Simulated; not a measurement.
# P2W (C2/m): reference runs

Reference runs on P2W: the cell as given and a disturbed copy.

Program: an electronic-structure code. These are calculated values, not measurements. Logs are shortened: lines on timing, memory, paths and dates and some standing lists are left out, and cuts for length are marked.

### 1 The crystal as given

It takes space group C2/m (No. 12, monoclinic). Conventional cell: a = 8.500 Å, b = 3.168 Å, c = 7.466 Å, α = 90.00°, β = 119.37°, γ = 90.00°. Around W (site symmetry m) lie 8 P at 2.46 to 2.64 Å. P (site symmetry m) has 5 W at 2.49 to 2.64 Å and 3 P at 2.76 to 2.78 Å as nearest neighbours. P (site symmetry m) has 1 P at 2.19 Å and 3 W at 2.46 to 2.48 Å as nearest neighbours.

### 2 Single point, PBEsol

input.yaml

```yaml
crystal:
  lattice:
    - [4.25, -1.584, 0.0]
    - [4.25, 1.584, 0.0]
    - [-3.6613405039, 0.0, 6.5065921737]
  atoms:
    - { symbol: W, position: [0.1582, 0.1582, 0.7065] }
    - { symbol: W, position: [0.8418, 0.8418, 0.2935] }
    - { symbol: P, position: [0.4012, 0.4012, 0.6032] }
    - { symbol: P, position: [0.5988, 0.5988, 0.3968] }
    - { symbol: P, position: [0.862, 0.862, 0.9759] }
    - { symbol: P, position: [0.138, 0.138, 0.0241] }
kpoints:
  mp_grid: { grid: [9, 9, 4] }
scf:
  occupations: { method: fermi_dirac, width: 0.05 }
hamiltonian:
  xc: pbesol
  pseudopotentials: { kind: all_electron, lapw: { basis_error: 0.001 } }
output:
  forces: true
  stress: true
  eigenvalues: true
  populations: true
```

Potentials or basis: all-electron LAPW, scalar-relativistic.

The run is started by

```
$ dft run input.yaml --threads 4 --pin off --max-ram 12288MiB --backend cpu --events-out ev --progress --plain --runs-dir out
```

The log of the run:

```text
Warning: RAYON_NUM_THREADS=4 ignored (pool sized by the plan → 4); use --threads N
W: projections on atomic orbitals take those of the free atom 1s2 2s2 2p6 3s2 3p6 3d10 4s2 4p6 4d10 4f14 5s2 5p6 5d4 6s2, of charge +0.00 (hamiltonian.pseudopotentials.projection_atoms)
P: projections on atomic orbitals take those of the free atom 1s2 2s2 2p6 3s2 3p3, of charge +0.00 (hamiltonian.pseudopotentials.projection_atoms)
LAPW: plane waves up to 8.472 Å⁻¹, error target 1.0e-3 eV per atom; small_component_spin mean_spin; P in spheres of 1.066 Å, 13 of its electrons in bands, Dirac shells []; W in spheres of 1.394 Å, 38 of its electrons in bands, Dirac shells [] (how accurate: hamiltonian.pseudopotentials.lapw.basis_error, Limitations)
Engine: dft, x86_64-unknown-linux-gnu
Pseudopotentials: kind: all_electron
Pseudopotential: W, LAPW, valence charge 38, lapw/all_electron/scalar/gaussian/W, Koelling and Harmon's equation, gaussian nucleus
Pseudopotential: P, LAPW, valence charge 13, lapw/all_electron/scalar/gaussian/P, Koelling and Harmon's equation, gaussian nucleus
Functional definition: PBEsol
  exchange = pbesol_x
  correlation = pbesol_c
Crystal: 6 atoms, lattice volume = 87.605 Å³
Basis set: ecut = 273.472274612206 eV, 893 PW (Γ), FFT grids on a1−a2, a2, a1+a3, exchange–correlation at level 2
Bands: 77, of which v1, the nominal top of the filled ones, is band 64 counted from 1 (63 counted from 0)
Symmetry: 4 space group operations
Space group: C2/m (ITA 12), of the structure as read, at distance tolerance 4.4e-5 Å
k-points: 95 of 324
Non-local potential: W, projectors of the file, none
Non-local potential: P, projectors of the file, none
[... 35 lines left out ...]
  Basis errors (estimates in eV, not in F): energy 4.0e-4 per atom: plane waves 3.7e-4 (2.0e-4 summed), levels above the bands 4.3e-64, relativity 2.6e-8, radial functions 3.6e-5, core shells 1.4e-6; eigenvalues (radial functions only) 7.2e-7; not estimated: angular momenta, meshes, grids; target (lapw.basis_error) 1.0e-3; muffin-tin radii P 1.066 Å, W 1.394 Å
--- Forces (eV/Å), atoms counted from 1 ---
  atom   1  W      0.00101743     0.00000000    -0.05651093
  atom   2  W     -0.00101743    -0.00000000     0.05651093
  atom   3  P     -0.05369823     0.00000000    -0.15305634
  atom   4  P      0.05369823    -0.00000000     0.15305634
  atom   5  P     -0.08661650     0.00000000    -0.04998227
  atom   6  P      0.08661650    -0.00000000     0.04998227
  max |Σ_I F_I| component: 0.00e0 eV/Å
--- Stress (GPa, compression-positive) ---
       -2.650181       0.000000       0.267913
        0.000000      -2.555191       0.000000
        0.267913       0.000000      -2.147402
  P = ⅓ Tr σ = -2.4509 GPa (-24.509 kbar)
--- Band table (eV; the first three rows and the last of 95) ---
  k-point 0: bands = ["-214.1451", "-214.1451", "-214.1326", "-214.1326", "-214.1124", "-214.1124", "-214.1024", "-214.1024", "-214.1002", "-214.1002", "-149.9335", "-149.9319", "-149.8783", "-149.8782", "-100.7219", "-100.7107", "-100.6941", "-100.6938", "-100.6454", "-100.6451", "-100.6326", "-100.6324", "-100.6314", "-100.6307", "-100.6104", "-100.6099", "-55.2354", "-55.2221", "-19.7406", "-19.5161", "-19.5063", "-19.4912", "-19.4809", "-19.4677", "-9.5199", "-9.5140", "-9.5140", "-9.5089", "-9.4841", "-9.4836", "-9.4727", "-9.4713", "-9.4687", "-9.4685", "-9.4653", "-9.4650", "-9.4628", "-9.4628", "3.4473", "5.8098", "7.9863", "10.3605", "11.1043", "12.2374", "12.4587", "15.1063", "15.3249", "15.3293", "15.6038", "15.9041", "16.5835", "16.7455", "17.1625", "18.5778", "19.3283", "19.9380", "20.6638", "21.8505", "22.5276", "22.8450", "23.4207", "23.4505", "23.5811", "23.8768", "24.6800", "25.0862", "25.2233"]
  k-point 1: bands = ["-214.1451", "-214.1451", "-214.1326", "-214.1326", "-214.1124", "-214.1124", "-214.1024", "-214.1024", "-214.1002", "-214.1002", "-149.9335", "-149.9319", "-149.8783", "-149.8782", "-100.7219", "-100.7107", "-100.6941", "-100.6938", "-100.6454", "-100.6451", "-100.6326", "-100.6324", "-100.6315", "-100.6307", "-100.6104", "-100.6099", "-55.2353", "-55.2222", "-19.7348", "-19.5199", "-19.5069", "-19.4904", "-19.4803", "-19.4709", "-9.5200", "-9.5141", "-9.5139", "-9.5088", "-9.4841", "-9.4837", "-9.4727", "-9.4713", "-9.4689", "-9.4687", "-9.4654", "-9.4649", "-9.4627", "-9.4626", "3.6609", "5.2601", "8.3689", "10.3272", "11.2705", "12.4058", "12.6913", "14.3387", "15.0468", "15.4168", "15.5178", "16.0412", "16.6121", "16.7096", "17.0811", "18.6794", "19.6374", "19.8270", "20.9057", "21.9798", "22.1297", "22.8887", "23.0418", "23.1449", "23.9760", "24.4819", "24.5040", "24.7333", "25.9356"]
  k-point 2: bands = ["-214.1451", "-214.1451", "-214.1326", "-214.1326", "-214.1124", "-214.1124", "-214.1024", "-214.1024", "-214.1002", "-214.1002", "-149.9335", "-149.9319", "-149.8783", "-149.8782", "-100.7219", "-100.7107", "-100.6941", "-100.6938", "-100.6454", "-100.6451", "-100.6326", "-100.6324", "-100.6315", "-100.6307", "-100.6104", "-100.6099", "-55.2352", "-55.2223", "-19.7285", "-19.5245", "-19.5076", "-19.4888", "-19.4796", "-19.4745", "-9.5201", "-9.5142", "-9.5139", "-9.5088", "-9.4841", "-9.4837", "-9.4726", "-9.4714", "-9.4690", "-9.4689", "-9.4654", "-9.4649", "-9.4625", "-9.4625", "4.0877", "4.5868", "8.6305", "10.2929", "11.7177", "12.4351", "12.8808", "13.6937", "15.0508", "15.3529", "15.5019", "15.8925", "15.9436", "17.3642", "17.4228", "17.8591", "20.3843", "20.6046", "20.9518", "21.1795", "21.4686", "22.4876", "23.3626", "23.4153", "24.3224", "24.6968", "24.8090", "24.8982", "26.0027"]
  k-point 94: bands = ["-214.1451", "-214.1451", "-214.1326", "-214.1326", "-214.1124", "-214.1124", "-214.1024", "-214.1024", "-214.1002", "-214.1002", "-149.9334", "-149.9320", "-149.8782", "-149.8782", "-100.7210", "-100.7116", "-100.6946", "-100.6933", "-100.6453", "-100.6451", "-100.6326", "-100.6324", "-100.6314", "-100.6307", "-100.6102", "-100.6101", "-55.2342", "-55.2210", "-19.7356", "-19.5374", "-19.5268", "-19.5094", "-19.4894", "-19.4665", "-9.5191", "-9.5150", "-9.5133", "-9.5099", "-9.4833", "-9.4830", "-9.4729", "-9.4717", "-9.4688", "-9.4683", "-9.4658", "-9.4654", "-9.4630", "-9.4626", "5.5463", "5.7754", "6.9304", "7.5840", "11.3847", "11.8664", "14.6852", "14.8264", "15.3668", "15.6255", "15.6262", "16.4902", "16.6002", "17.1656", "17.7423", "17.8890", "19.6465", "19.8372", "20.8593", "21.1422", "21.5622", "21.9434", "22.0820", "22.6087", "23.4507", "23.5165", "24.6175", "25.0812", "26.9238"]
--- Löwdin populations: 6 sites ---
  site symbol       q [e]
     0      W     73.8188
     1      W     73.8188
     2      P     15.0092
     3      P     15.0092
     4      P     14.9008
     5      P     14.9008
  spilling = 0.002608 (of n_electrons = 208.000000)
```

Wall time 2.2 min (4 threads of Intel Xeon at 2.50GHz (Skylake/Cascade Lake), shared host); peak memory 1.4 GiB.

Results:

| Quantity | Value |
| --- | --- |
| Free energy | -915324.2387 eV |
| Pressure | -2.5 GPa |
| Largest force | 0.162 eV/Å |
| Band gap on the k mesh | none (metal or under the smearing width) |

Forces in eV/Å, atoms in the order of the input:
```
W    0.001  0.000 -0.057
W   -0.001  0.000  0.057
P   -0.054  0.000 -0.153
P    0.054  0.000  0.153
P   -0.087  0.000 -0.050
P    0.087  0.000  0.050
```

Spin-orbit coupling is left out, which matters for the levels of W.

### 3 Single point, PBEsol (atoms moved at random, drawn with an rms of 0.05 Å)

input.yaml

```yaml
crystal:
  lattice:
    - [4.25, -1.584, 0.0]
    - [4.25, 1.584, 0.0]
    - [-3.6613405039, 0.0, 6.5065921737]
  atoms:
    - { symbol: W, position: [0.156078, 0.154105, 0.710368] }
    - { symbol: W, position: [0.832973, 0.845231, 0.292038] }
    - { symbol: P, position: [0.418875, 0.376329, 0.607368] }
    - { symbol: P, position: [0.601251, 0.59774, 0.402428] }
    - { symbol: P, position: [0.873427, 0.855964, 0.971974] }
    - { symbol: P, position: [0.140078, 0.144892, 0.022176] }
kpoints:
  mp_grid: { grid: [9, 9, 4] }
scf:
  occupations: { method: fermi_dirac, width: 0.05 }
hamiltonian:
  xc: pbesol
  pseudopotentials: { kind: all_electron, lapw: { basis_error: 0.001 } }
output:
  forces: true
  stress: true
  eigenvalues: true
  populations: true
```

Potentials or basis: all-electron LAPW, scalar-relativistic.

The run is started by

```
$ dft run input.yaml --threads 4 --pin off --max-ram 12288MiB --backend cpu --events-out ev --progress --plain --runs-dir out
```

The log of the run:

```text
Warning: RAYON_NUM_THREADS=4 ignored (pool sized by the plan → 4); use --threads N
W: projections on atomic orbitals take those of the free atom 1s2 2s2 2p6 3s2 3p6 3d10 4s2 4p6 4d10 4f14 5s2 5p6 5d4 6s2, of charge +0.00 (hamiltonian.pseudopotentials.projection_atoms)
P: projections on atomic orbitals take those of the free atom 1s2 2s2 2p6 3s2 3p3, of charge +0.00 (hamiltonian.pseudopotentials.projection_atoms)
LAPW: plane waves up to 8.863 Å⁻¹, error target 1.0e-3 eV per atom; small_component_spin mean_spin; P in spheres of 1.035 Å, 13 of its electrons in bands, Dirac shells []; W in spheres of 1.347 Å, 44 of its electrons in bands, Dirac shells [] (how accurate: hamiltonian.pseudopotentials.lapw.basis_error, Limitations)
[... 2 set-up lines as earlier in the session ...]
[... 68 lines left out ...]
  k-point 162: bands = ["-398.8516", "-398.8387", "-398.8380", "-398.8255", "-398.8165", "-398.7966", "-214.1457", "-214.1340", "-214.1325", "-214.1205", "-214.1158", "-214.1065", "-214.1002", "-214.0965", "-214.0894", "-214.0856", "-149.9360", "-149.9318", "-149.8942", "-149.8768", "-100.7164", "-100.6996", "-100.6994", "-100.6881", "-100.6644", "-100.6630", "-100.6621", "-100.6499", "-100.6368", "-100.6353", "-100.6257", "-100.5693", "-55.2219", "-55.2094", "-19.7548", "-19.7101", "-19.6872", "-19.5056", "-19.4606", "-19.4457", "-9.5184", "-9.5099", "-9.5094", "-9.5007", "-9.4812", "-9.4771", "-9.4691", "-9.4678", "-9.4656", "-9.4644", "-9.4628", "-9.4563", "-9.4512", "-9.4506", "6.3405", "7.1929", "8.0656", "8.5284", "11.2405", "11.7572", "12.6235", "13.5202", "13.7957", "14.4087", "15.2436", "15.4258", "16.1474", "16.3169", "16.8667", "18.1895", "19.6472", "20.1977", "20.9181", "21.2389", "21.8248", "22.2251", "22.5508", "23.4199", "23.6516", "24.0712", "24.7527", "25.6278", "26.1045", "27.0942"]
--- Löwdin populations: 6 sites ---
  site symbol       q [e]
     0      W     73.8350
     1      W     73.8123
     2      P     15.0067
     3      P     15.0115
     4      P     14.9038
     5      P     14.8859
  spilling = 0.002619 (of n_electrons = 208.000000)
```

populations.tsv:

```text
# site	symbol	l	j	q
# orbitals = lowdin
# n_electrons = 208.000000
# spilling = 0.002619
# projection_atom_W: 1s2 2s2 2p6 3s2 3p6 3d10 4s2 4p6 4d10 4f14 5s2 5p6 5d4 6s2
# projection_atom_P: 1s2 2s2 2p6 3s2 3p3
0	W	0_1S	-	1.999999
0	W	0_2S	-	1.999982
0	W	0_3S	-	1.999771
0	W	0_4S	-	1.997607
0	W	0_5S	-	1.961463
0	W	0_6S	-	0.604805
0	W	1_2P	-	6.000000
0	W	1_3P	-	5.999998
0	W	1_4P	-	5.999923
0	W	1_5P	-	5.990153
0	W	2_3D	-	9.999999
0	W	2_4D	-	9.999946
0	W	2_5D	-	5.282130
0	W	3_4F	-	13.999224
1	W	0_1S	-	2.000000
1	W	0_2S	-	1.999983
1	W	0_3S	-	1.999787
1	W	0_4S	-	1.997778
1	W	0_5S	-	1.964047
1	W	0_6S	-	0.608643
1	W	1_2P	-	6.000000
1	W	1_3P	-	5.999998
1	W	1_4P	-	5.999929
1	W	1_5P	-	5.990852
1	W	2_3D	-	9.999999
1	W	2_4D	-	9.999952
1	W	2_5D	-	5.252037
1	W	3_4F	-	13.999323
2	P	0_1S	-	1.999905
2	P	0_2S	-	1.993159
2	P	0_3S	-	1.566206
2	P	1_2P	-	5.998550
2	P	1_3P	-	3.448900
3	P	0_1S	-	1.999905
3	P	0_2S	-	1.993127
3	P	0_3S	-	1.562670
3	P	1_2P	-	5.998558
3	P	1_3P	-	3.457200
4	P	0_1S	-	1.999888
4	P	0_2S	-	1.991867
4	P	0_3S	-	1.511530
4	P	1_2P	-	5.998303
4	P	1_3P	-	3.402240
5	P	0_1S	-	1.999875
5	P	0_2S	-	1.990967
5	P	0_3S	-	1.483159
5	P	1_2P	-	5.998145
5	P	1_3P	-	3.413797
```

It took 5.7 min on 4 threads of Intel Xeon at 2.50GHz (Skylake/Cascade Lake), shared host; peak memory 2.1 GiB.

What came out:

| Property | Result |
| --- | --- |
| Free energy | -915324.1506 eV |
| Pressure | -2.0 GPa |
| Largest force | 1.155 eV/Å |
| Band gap on the k mesh | none (metal or under the smearing width) |

Forces in eV/Å, atoms in the order of the input:
```
W    0.536 -0.440 -0.923
W    0.272 -0.443  0.493
P    0.095  0.528 -0.395
P   -0.077  0.137 -0.168
P   -0.259  0.253  0.466
P   -0.566 -0.035  0.527
```

Stress tensor (GPa, compression positive):
```
-2.72  0.26 -0.44
 0.26 -2.62 -0.25
-0.44 -0.25 -0.79
```

The run has no spin-orbit coupling, so splittings on W are missing.
